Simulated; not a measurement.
## CaB2H4O6 — 17O NMR of the central transition

Cell: a computed structure from the Materials Project (it need not be an observed phase), taken as it stands.

Space group C2/c (No. 15); a = 10.1346, b = 9.7686, c = 4.4276 Å, β = 91.06°.

| site | Wyckoff | site symmetry | x | y | z |
| --- | --- | --- | --- | --- | --- |
| Ca | 4e | 2 | 0.5000 | 0.2922 | 0.2500 |
| B | 8f | 1 | 0.7911 | 0.9324 | 0.6889 |
| H7 | 8f | 1 | 0.3848 | 0.0245 | 0.1296 |
| H11 | 8f | 1 | 0.2969 | 0.7747 | 0.2838 |
| O15 | 8f | 1 | 0.8326 | 0.9512 | 0.3759 |
| O19 | 8f | 1 | 0.6420 | 0.9170 | 0.6984 |
| O23 | 8f | 1 | 0.3569 | 0.3035 | 0.7983 |

One atom of each set is listed; the run and its k-mesh use a cell of 26 atoms with edges of 7.04, 7.04, 4.43 Å.

Computed with an electronic-structure code: DFT, r2SCAN, plane waves and PAW, scalar-relativistic, 500 eV cutoff, Γ-centred 3×3×5 k-points, Fermi–Dirac smearing 0.02 eV.

17O has I = 5/2 and Q = -25.58 mb (Pyykkö 2018); at 16.4 T its Larmor frequency is ν₀ = 94.7 MHz. Only the quadrupole interaction is simulated: positions count from each site's isotropic chemical shift, and J coupling is left out, as are shift anisotropy and dipolar coupling, which fast spinning averages.

Simulated pattern of one O site (fast magic-angle spinning, Gaussian broadening 0.4 kHz):

| offset (kHz) | height |
| --- | --- |
| -11.54 | 0 |
| -11.15 | 1 |
| -10.76 | 7 |
| -10.37 | 8 |
| -9.97 | 12 |
| -9.58 | 19 |
| -9.19 | 21 |
| -8.80 | 22 |
| -8.41 | 23 |
| -8.02 | 25 |
| -7.63 | 26 |
| -7.23 | 28 |
| -6.84 | 31 |
| -6.45 | 36 |
| -6.06 | 64 |
| -5.67 | 100 |
| -5.28 | 84 |
| -4.89 | 81 |
| -4.50 | 89 |
| -4.10 | 73 |
| -3.71 | 59 |
| -3.32 | 51 |
| -2.93 | 46 |
| -2.54 | 42 |
| -2.15 | 39 |
| -1.76 | 37 |
| -1.36 | 34 |
| -0.97 | 33 |
| -0.58 | 31 |
| -0.19 | 21 |
| 0.20 | 3 |
| 0.59 | 0 |

Task: Which |C_Q| and η does the pattern imply?

Result: The pattern spans 10.9 kHz before broadening and its centre of gravity is at -4.77 kHz, which fixes P_Q; the places of the horns and steps fix η. That gives P_Q = 8.68 MHz, |C_Q| = 7.93 MHz and η = 0.77, the values that the calculation gives site O23 (1 H at 0.98 Å, 1 B at 1.50 Å, angle 111°; also 2 Ca at 2.45–2.85 Å). The other sites have |C_Q| = 5.37, 6.41 MHz. The sign of C_Q can't be read from the pattern.

At this cell the principal stresses reach 6 GPa in size with r2SCAN, which can matter for small gradients. The largest force is 0.5 eV/Å, so the atoms aren't at the calculated equilibrium and relaxing them would move these values.

Run time: the run behind this (26 atoms in its input) took 71 s (wall time) on one thread of Arm Neoverse V1. The command was `dft run input.yaml --threads 1 --pin off --max-ram 2560MiB --backend cpu --events-out ev --progress --plain --runs-dir out`. The host was shared with other jobs. The program was a development build.
